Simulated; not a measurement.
**AlGaN2: consecutive steps of a trajectory**

Method: DFT PBE, scalar-relativistic, plane waves, PAW. Cutoff 420 eV, shifted (0.5, 0.5, 0.5 steps) 2×2×2 k-points, Fermi–Dirac smearing of 0.02 eV. The mesh is coarse. No spin polarisation.

16 atoms, starting at 1.00 times the perfect crystal's volume (space group P3m1, the cell as given, not relaxed at this level); Langevin thermostat and barostat at 200 K (friction 0.005 fs⁻¹), target pressure 0 GPa; 94 steps of 4 fs. The run is short and not equilibrated. The steps keep the starting cell's plane waves. The time step is on the long side.

Positions in Å, velocities in 0.01 Å/fs, forces in eV/Å; dE is the potential energy from the first frame shown.

```xyz
16
Lattice="1.5960 -2.7644 -5.1727 1.5960 -2.7644 5.1727 -6.3842 0.0000 0.0000" Properties=species:S:1:pos:R:3:v100:R:3:forces:R:3 pbc="T T T" time_fs=124.00 dE_eV=0.0000 T_K=164
Al    1.5848   -2.8403    0.0227   -0.2012   -0.1051   -0.2327   -0.5176    1.0658   -0.1179
Al    1.5856   -2.7339    5.0970    0.0120   -0.0984    0.1886    0.1515   -0.0619    0.8185
Al   -1.6655   -2.7179    0.0261   -0.2315   -0.0927   -0.0846    0.6670    0.0924   -0.0353
Al   -1.6073   -2.7723    5.1591   -0.0607   -0.0254   -0.2473   -0.3859    0.4906    0.4522
Ga   -0.0835   -1.8530    2.5515   -0.0490    0.1216    0.0605    0.1664    0.0668   -0.3206
Ga   -0.1039   -1.8741   -2.5298   -0.1495   -0.0700    0.1465    0.3529   -0.2767   -0.4887
Ga   -3.2562   -1.8529    2.5730    0.0808   -0.0253    0.0090    0.2575    0.0041    0.2220
Ga   -3.2823   -1.8866   -2.6024   -0.2247    0.2280    0.1939    0.2050    0.3183   -0.0648
N    -0.0112   -1.7996    0.5156   -0.1870    0.1853    0.3365   -0.1100   -0.3600    0.5950
N     1.5899   -4.6257    0.6330    0.3153   -0.1682   -0.1784   -0.1810   -0.3190   -0.5047
N    -3.2399   -1.8242    0.6122   -0.6463   -0.0639    0.0951   -0.0887   -0.0220   -0.2924
N    -1.6001   -4.5054    0.5868    0.0985    0.7036    0.3201   -0.2146   -1.4354   -0.1148
N     1.5142   -2.7754   -1.9112   -0.4681   -0.0090   -0.0415    0.2079   -0.5224    0.2124
N     1.5485   -2.7980    3.1842    0.1163   -0.5892    0.3314   -0.4650    0.6292    0.5648
N    -1.6870   -2.7954   -1.8680    0.2438   -0.1874    0.1020   -0.1724    0.1183   -0.6076
N    -1.6633   -2.8019    3.2657    0.2828   -0.6056   -0.6518    0.1270    0.2118   -0.3182
16
Lattice="1.5954 -2.7633 -5.1706 1.5954 -2.7633 5.1706 -6.3815 0.0000 0.0000" Properties=species:S:1:pos:R:3:v100:R:3:forces:R:3 pbc="T T T" time_fs=128.00 dE_eV=0.0436 T_K=129
Al    1.5737   -2.8399    0.0141   -0.3224    0.0615   -0.1820   -0.5138    0.9808    0.0924
Al    1.5866   -2.7366    5.1054    0.0748   -0.0935    0.3347    0.1974   -0.0307    0.7516
Al   -1.6709   -2.7210    0.0245   -0.0810   -0.1004    0.0126    0.5938    0.3813    0.0507
Al   -1.6107   -2.7692    5.1484   -0.1410    0.1164   -0.1798   -0.3423    0.4374    0.4702
Ga   -0.0850   -1.8465    2.5525   -0.0228    0.1602    0.0441    0.3570   -0.1336   -0.3184
Ga   -0.1093   -1.8772   -2.5242   -0.1219   -0.1203    0.0765    0.3206   -0.2705   -0.7057
Ga   -3.2523   -1.8535    2.5730    0.0406   -0.0485    0.0449    0.0873   -0.1565    0.1936
Ga   -3.2887   -1.8754   -2.5932   -0.1609    0.2782    0.2107    0.2815   -0.1026   -0.1925
N    -0.0166   -1.7947    0.5320   -0.0789    0.0086    0.4752   -0.0908   -0.4713    0.4460
N     1.5998   -4.6327    0.6225    0.1794   -0.2599   -0.3151   -0.4412   -0.1755   -0.3872
N    -3.2613   -1.8252    0.6138   -0.4614   -0.0160   -0.0191    0.1433    0.0352   -0.4272
N    -1.5990   -4.4848    0.5976   -0.0729    0.1810    0.2129   -0.1749   -1.8275   -0.2254
N     1.4966   -2.7779   -1.9100   -0.3474   -0.1719    0.0565    0.4503   -0.5018    0.2054
N     1.5515   -2.8194    3.1984    0.0681   -0.4871    0.4260   -0.4467    1.0262    0.4245
N    -1.6805   -2.8030   -1.8673    0.0183   -0.2494   -0.1044   -0.3722    0.1542   -0.5690
N    -1.6514   -2.8222    3.2386    0.2502   -0.4082   -0.5608   -0.0493    0.6549    0.1912
16
Lattice="1.5947 -2.7621 -5.1683 1.5947 -2.7621 5.1683 -6.3787 0.0000 0.0000" Properties=species:S:1:pos:R:3:v100:R:3:forces:R:3 pbc="T T T" time_fs=132.00 dE_eV=0.0457 T_K=136
Al    1.5589   -2.8319    0.0075   -0.3735    0.2601   -0.1374   -0.3755    0.7382    0.2661
Al    1.5912   -2.7383    5.1189    0.1880   -0.0490    0.4408    0.1431   -0.0692    0.6292
Al   -1.6714   -2.7230    0.0248    0.0110   -0.0524    0.0042    0.4435    0.4421    0.0661
Al   -1.6159   -2.7622    5.1397   -0.1468    0.1689   -0.1419   -0.2562    0.3105    0.4797
Ga   -0.0856   -1.8393    2.5527   -0.0027    0.1534    0.0229    0.5209   -0.3796   -0.2290
Ga   -0.1148   -1.8823   -2.5217   -0.1548   -0.1763   -0.0099    0.3255   -0.1725   -0.8470
Ga   -3.2483   -1.8553    2.5738    0.0855   -0.0865    0.0465   -0.1118   -0.2990    0.0953
Ga   -3.2929   -1.8635   -2.5837   -0.1212    0.2672    0.2057    0.2957   -0.5385   -0.2934
N    -0.0181   -1.7981    0.5530   -0.0030   -0.2184    0.5530   -0.1460   -0.4582    0.2124
N     1.6054   -4.6403    0.6104    0.1081   -0.1902   -0.2521   -0.6391    0.0392   -0.2290
N    -3.2782   -1.8223    0.6099   -0.4267    0.1183   -0.1649    0.3477    0.0093   -0.4596
N    -1.6027   -4.4855    0.6059   -0.1365   -0.3058    0.2007   -0.1128   -1.7646   -0.3261
N     1.4843   -2.7883   -1.9088   -0.2219   -0.3771   -0.0379    0.5653   -0.2842    0.1898
N     1.5511   -2.8326    3.2177   -0.0421   -0.2142    0.5799   -0.3782    1.1713    0.2215
N    -1.6797   -2.8125   -1.8739   -0.0233   -0.2667   -0.2320   -0.4477    0.2576   -0.3494
N    -1.6432   -2.8327    3.2169    0.1103   -0.1274   -0.4062   -0.1743    0.9975    0.5735
16
Lattice="1.5941 -2.7610 -5.1663 1.5941 -2.7610 5.1663 -6.3763 0.0000 0.0000" Properties=species:S:1:pos:R:3:v100:R:3:forces:R:3 pbc="T T T" time_fs=136.00 dE_eV=0.0101 T_K=146
Al    1.5429   -2.8183    0.0027   -0.3802    0.3413   -0.0952   -0.1481    0.4044    0.3887
Al    1.5987   -2.7394    5.1356    0.2066   -0.0663    0.4853   -0.0189   -0.1402    0.4850
Al   -1.6674   -2.7251    0.0251    0.1428   -0.1163    0.0118    0.2284    0.3120    0.0543
Al   -1.6208   -2.7536    5.1337   -0.1228    0.1927   -0.0601   -0.1498    0.1490    0.4729
Ga   -0.0844   -1.8326    2.5521    0.0641    0.1373    0.0006    0.6309   -0.6411   -0.0753
Ga   -0.1204   -1.8891   -2.5216   -0.1268   -0.1921   -0.0388    0.3736    0.0538   -0.8981
Ga   -3.2427   -1.8594    2.5744    0.1206   -0.1563    0.0326   -0.3411   -0.3734   -0.0304
Ga   -3.2956   -1.8529   -2.5749   -0.0757    0.2179    0.1808    0.2925   -0.8935   -0.3562
N    -0.0195   -1.8087    0.5739   -0.0797   -0.3310    0.4698   -0.2186   -0.3368   -0.0547
N     1.6053   -4.6467    0.5981   -0.0944   -0.1869   -0.3258   -0.7186    0.2617   -0.0388
N    -3.2901   -1.8159    0.6015   -0.2107    0.1497   -0.2368    0.5196   -0.1150   -0.4061
N    -1.6061   -4.5054    0.6112   -0.0608   -0.7137    0.0677   -0.0717   -1.3109   -0.3942
N     1.4782   -2.8030   -1.9073   -0.0570   -0.3641    0.0725    0.5388    0.0823    0.1621
N     1.5461   -2.8330    3.2409   -0.1597    0.1171    0.6049   -0.2552    1.0017   -0.0660
N    -1.6832   -2.8208   -1.8852   -0.1801   -0.1899   -0.3306   -0.4279    0.3713   -0.0390
N    -1.6391   -2.8343    3.2017    0.0553    0.0150   -0.2583   -0.2340    1.1747    0.7957
16
Lattice="1.5933 -2.7597 -5.1638 1.5933 -2.7597 5.1638 -6.3732 0.0000 0.0000" Properties=species:S:1:pos:R:3:v100:R:3:forces:R:3 pbc="T T T" time_fs=140.00 dE_eV=-0.0275 T_K=159
Al    1.5260   -2.8013    0.0008   -0.4062    0.4148    0.0057    0.1664    0.0624    0.4481
Al    1.6057   -2.7406    5.1526    0.1613   -0.0643    0.4769   -0.2652   -0.1964    0.3306
Al   -1.6589   -2.7275    0.0244    0.2200   -0.0846   -0.0462   -0.0496    0.0695    0.0475
Al   -1.6257   -2.7448    5.1299   -0.1520    0.1693   -0.0110   -0.0216   -0.0475    0.4271
Ga   -0.0818   -1.8274    2.5508    0.0636    0.0763    0.0027    0.6857   -0.8340    0.1331
Ga   -0.1250   -1.8949   -2.5221   -0.1068   -0.1371   -0.0429    0.3983    0.2973   -0.8812
Ga   -3.2361   -1.8636    2.5749    0.1288   -0.0980    0.0507   -0.5692   -0.3580   -0.1830
Ga   -3.2971   -1.8445   -2.5665   -0.0797    0.1486    0.1776    0.2923   -1.0790   -0.3909
N    -0.0235   -1.8219    0.5920   -0.1235   -0.3485    0.4155   -0.2652   -0.1756   -0.2968
N     1.5975   -4.6507    0.5870   -0.2455   -0.0996   -0.1903   -0.6480    0.4635    0.1598
N    -3.2930   -1.8078    0.5880   -0.0024    0.1854   -0.4031    0.5906   -0.3142   -0.2499
N    -1.6064   -4.5405    0.6142    0.0085   -1.0508    0.0963   -0.0787   -0.5850   -0.4036
N     1.4795   -2.8133   -1.9041    0.1340   -0.1736    0.0330    0.3623    0.4152    0.1117
N     1.5393   -2.8226    3.2640   -0.1280    0.2878    0.5870   -0.1352    0.6566   -0.3846
N    -1.6945   -2.8246   -1.8965   -0.3992   -0.0563   -0.2406   -0.2393    0.4444    0.2481
N    -1.6389   -2.8278    3.1916   -0.0831    0.2422   -0.1605   -0.2237    1.1810    0.8840
16
Lattice="1.5923 -2.7580 -5.1606 1.5923 -2.7580 5.1606 -6.3692 0.0000 0.0000" Properties=species:S:1:pos:R:3:v100:R:3:forces:R:3 pbc="T T T" time_fs=144.00 dE_eV=-0.0320 T_K=156
Al    1.5083   -2.7832    0.0027   -0.4022    0.3804    0.0863    0.5340   -0.2557    0.3975
Al    1.6109   -2.7403    5.1704    0.1263   -0.0085    0.5557   -0.6158   -0.2601    0.1166
Al   -1.6491   -2.7288    0.0250    0.1992   -0.0854    0.0737   -0.3442   -0.1712   -0.0078
Al   -1.6310   -2.7362    5.1259   -0.1533    0.1576   -0.0327    0.1218   -0.2624    0.3800
Ga   -0.0783   -1.8240    2.5493    0.1105    0.0315    0.0055    0.6915   -0.9355    0.3780
Ga   -0.1288   -1.8986   -2.5225   -0.0886   -0.1032   -0.0543    0.3874    0.4920   -0.8210
Ga   -3.2292   -1.8667    2.5755    0.1062   -0.1103    0.0514   -0.8207   -0.2555   -0.3404
Ga   -3.2981   -1.8384   -2.5598   -0.0731    0.0998    0.0793    0.3113   -1.0466   -0.3722
N    -0.0284   -1.8367    0.6077   -0.1304   -0.4177    0.3570   -0.3168    0.0429   -0.4979
N     1.5823   -4.6489    0.5793   -0.4379    0.0605   -0.1517   -0.4492    0.5703    0.3250
N    -3.2891   -1.8026    0.5705    0.0951   -0.0042   -0.4209    0.5784   -0.4696   -0.0163
N    -1.6070   -4.5802    0.6125   -0.0911   -0.9701   -0.1448   -0.0744    0.1879   -0.2683
N     1.4861   -2.8180   -1.9020    0.2068   -0.1123    0.0128    0.1001    0.6665    0.0878
N     1.5301   -2.8066    3.2838   -0.2673    0.3724    0.4665   -0.0134    0.2850   -0.6289
N    -1.7092   -2.8241   -1.9036   -0.3508   -0.0021   -0.1430    0.0296    0.4820    0.4432
N    -1.6439   -2.8110    3.1874   -0.2061    0.4785    0.0432   -0.1197    0.9300    0.8248
16
Lattice="1.5912 -2.7560 -5.1570 1.5912 -2.7560 5.1570 -6.3648 0.0000 0.0000" Properties=species:S:1:pos:R:3:v100:R:3:forces:R:3 pbc="T T T" time_fs=148.00 dE_eV=0.0041 T_K=148
Al    1.4934   -2.7671    0.0079   -0.2676    0.3095    0.1655    0.8769   -0.5176    0.2586
Al    1.6145   -2.7403    5.1892    0.0779   -0.0912    0.5461   -1.0695   -0.3194   -0.1940
Al   -1.6415   -2.7302    0.0274    0.1075   -0.0913    0.0388   -0.5791   -0.3537   -0.1191
Al   -1.6359   -2.7285    5.1227   -0.1357    0.1173    0.0499    0.2568   -0.4910    0.3449
Ga   -0.0738   -1.8221    2.5480    0.1090    0.0008    0.0275    0.6499   -0.9652    0.5982
Ga   -0.1319   -1.9007   -2.5235   -0.0723   -0.0637   -0.0837    0.3623    0.6282   -0.7212
Ga   -3.2237   -1.8704    2.5768    0.0509   -0.1337    0.1033   -1.0789   -0.0471   -0.4679
Ga   -3.2979   -1.8346   -2.5548   -0.0301    0.0349    0.0815    0.3273   -0.8234   -0.3043
N    -0.0333   -1.8510    0.6180   -0.1251   -0.3298    0.1709   -0.3823    0.2757   -0.5917
N     1.5613   -4.6400    0.5743   -0.5192    0.2179   -0.0595   -0.1413    0.5484    0.4743
N    -3.2797   -1.8043    0.5523    0.2466   -0.1466   -0.4353    0.4943   -0.4925    0.2555
N    -1.6100   -4.6170    0.6056   -0.1049   -0.9359   -0.1369   -0.0140    0.8753    0.0186
N     1.4962   -2.8195   -1.8992    0.3060   -0.0335    0.0536   -0.1950    0.8660    0.0546
N     1.5187   -2.7888    3.2977   -0.2330    0.3746    0.3313    0.1242   -0.0577   -0.7393
N    -1.7242   -2.8179   -1.9049   -0.4209    0.2025    0.0207    0.3189    0.4199    0.5104
N    -1.6514   -2.7852    3.1918   -0.2043    0.6474    0.2599    0.0495    0.4541    0.6224
```

Question: What is the next frame? The thermostat's random kicks make it one of many possible.

Answer:
```xyz
16
Lattice="1.5902 -2.7543 -5.1538 1.5902 -2.7543 5.1538 -6.3608 0.0000 0.0000" Properties=species:S:1:pos:R:3:v100:R:3:forces:R:3 pbc="T T T" time_fs=152.00 dE_eV=0.0533 T_K=117
Al    1.4847   -2.7560    0.0158   -0.1053    0.1485    0.2158    1.0844   -0.6647    0.0565
Al    1.6143   -2.7439    5.2060   -0.0669   -0.1736    0.4318   -1.4663   -0.3046   -0.5133
Al   -1.6367   -2.7311    0.0284    0.0671   -0.0504    0.0052   -0.7256   -0.5189   -0.2066
Al   -1.6406   -2.7251    5.1229   -0.1472   -0.0417    0.1202    0.3584   -0.6305    0.3093
Ga   -0.0683   -1.8217    2.5481    0.1622   -0.0347    0.0573    0.5440   -0.8787    0.7322
Ga   -0.1334   -1.9008   -2.5262   -0.0058    0.0007   -0.1256    0.3202    0.6972   -0.6004
Ga   -3.2218   -1.8749    2.5791   -0.0614   -0.1434    0.0896   -1.2275    0.2324   -0.5537
Ga   -3.2944   -1.8326   -2.5496    0.1014    0.0130    0.0996    0.2912   -0.5033   -0.2474
N    -0.0418   -1.8614    0.6200   -0.2960   -0.2244   -0.0451   -0.3494    0.4455   -0.5345
N     1.5385   -4.6271    0.5731   -0.5241    0.2675    0.0328    0.1926    0.4371    0.5676
N    -3.2655   -1.8103    0.5341    0.3364   -0.2000   -0.4121    0.3154   -0.4380    0.5595
N    -1.6142   -4.6458    0.6008   -0.1468   -0.5810   -0.0494    0.0541    1.3727    0.2798
N     1.5061   -2.8137   -1.8978    0.2038    0.2376   -0.0438   -0.4461    0.8998    0.0451
N     1.5101   -2.7716    3.3022   -0.1338    0.3571    0.0044    0.2208   -0.3295   -0.6851
N    -1.7376   -2.8054   -1.9000   -0.2613    0.3094    0.1526    0.6190    0.2207    0.4363
N    -1.6574   -2.7566    3.2035   -0.1258    0.6245    0.3883    0.2150   -0.0371    0.3545
```

Wall times with 16 atoms in the input: PBE single point, 1.1 s; PBE dynamics run, 80 s. They ran on 4 threads (processor not recorded). Launch command: `dft run input.yaml --threads 4 --pin off --max-ram 5120MiB --backend cpu --events-out ev --progress --plain --runs-dir out`. This isn't a like-for-like benchmark. The program was a development build.
